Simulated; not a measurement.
SnP, DFT, PBE, PAW with the program's default frozen-core files, scalar-relativistic, run on 1 thread of Arm Neoverse V2 on a shared host.

The cell is COD entry 4343767, as deposited and not checked against the literature; nothing was relaxed. The listed cell was then made from it by scaling, straining or moving an atom.

Command: `dft run input.yaml --threads 1 --pin off --max-ram 2048MiB --backend cpu --events-out ev --progress --plain --runs-dir out`

```yaml
crystal:
  lattice:
    - [-1.9281858002, 1.9281858002, 3.0012456086]
    - [1.9281858002, -1.9281858002, 3.0012456086]
    - [1.9281858002, 1.9281858002, -3.0012456086]
  atoms:
    - { symbol: Sn, position: [0.0, 0.0, 0.0] }
    - { symbol: P, position: [0.428, 0.428, 0.0] }
kpoints:
  mp_grid: { grid: [13, 13, 13] }
scf:
  occupations: { method: fermi_dirac, width: 0.05 }
hamiltonian:
  xc: pbe
  pseudopotentials: { kind: paw }
output:
  forces: true
  stress: true
  eigenvalues: true
  efg: { contact_densities: true }
```

Question: How large is the problem that the program sets up?

Answer: 196 irreducible k-points, 887 plane waves at Γ, 14 bands.

Question: Estimate the wall time and the peak memory.

Answer: 11 s of wall time for 6 SCF iterations, with a peak of 0.47 GiB. Times on shared machines scatter by tens of per cent.

Question: And the same cell and mesh by full-potential LAPW, asked for forces, stress, eigenvalues, on the same hardware?

Answer: 66 s, peak memory 0.53 GiB.
